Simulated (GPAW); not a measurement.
Set up this calculation in GPAW 26.7.0, as an ASE script.

- Task: single point
- Functional: PBE
- Potentials or basis: GPAW PAW data sets (gpaw-data 1.2.1)
- Cutoff: 900 eV
- Basis: pw
- k mesh: 5 × 5 × 5
- Occupations: fermi-dirac, width 0.05 eV
- Spin: collinear spin, ferromagnetic start
- Starting moments: [0.0, 5.0] μB
- Maxiter: 60

Crystal: SmBi.

```
CELL_PARAMETERS angstrom
0.00000 3.18100 3.18100
3.18100 0.00000 3.18100
3.18100 3.18100 0.00000
ATOMIC_POSITIONS crystal
Bi 0.50000 0.50000 0.50000
Sm 0.00000 0.00000 0.00000
```

The input as run:

run.py

```python
from ase import Atoms
from ase.dft.bandgap import bandgap
from ase.io import write
from ase.units import GPa
from gpaw import GPAW, PW

atoms = Atoms(['Bi', 'Sm'],
              cell=[[0.0, 3.181, 3.181],
                    [3.181, 0.0, 3.181],
                    [3.181, 3.181, 0.0]],
              scaled_positions=[[0.5, 0.5, 0.5],
                                [0.0, 0.0, 0.0]],
              pbc=True)
atoms.set_initial_magnetic_moments([0.0, 5.0])

calc = GPAW(mode=PW(900),
            xc='PBE',
            kpts={'size': (5, 5, 5), 'gamma': True},
            occupations={'name': 'fermi-dirac', 'width': 0.05},
            nbands=30,
            convergence={'density': 1e-05, 'energy': 1e-05},
            maxiter=60,
            txt='gpaw.txt')
atoms.calc = calc
energy = atoms.get_potential_energy()
forces = atoms.get_forces()
stress = atoms.get_stress()
calc.write('gs.gpw')
write('result.traj', atoms)
print(f'Energy: {energy:.6f} eV')
print('Forces (eV/A):')
print(forces.round(4))
print('Stress (GPa):', (stress / GPa).round(3))
print('Moments:', calc.get_magnetic_moments().round(3))
print('Fermi level:', round(calc.get_fermi_level(), 4), 'eV')
print(f'Gap: {bandgap(calc)[0]:.4f} eV, direct: {bandgap(calc, direct=True)[0]:.4f} eV')
```

Potentials or basis: GPAW PAW data sets (gpaw-data 1.2.1), pw.

The run is started by

```sh
$ OMP_NUM_THREADS=1 python run.py
```

It gave:

- Pressure: 4.7 GPa
- Band gap on the k mesh: none (metal or under the smearing width)
- Net moment: 5.52 μB per cell
- Site moments: Bi -0.05; Sm +5.37 μB

Caveat: one-centre terms of the f shell are cut off; the magnetic or orbital state may not be the lowest; spin-orbit coupling is left out, which moves the levels of the heavy elements; without U or exact exchange the f levels are misplaced, which can close gaps and shift moments and volumes.

Run time: 100 s on 1 thread of Arm Neoverse N1 (shared host), peak memory 0.28 GiB.
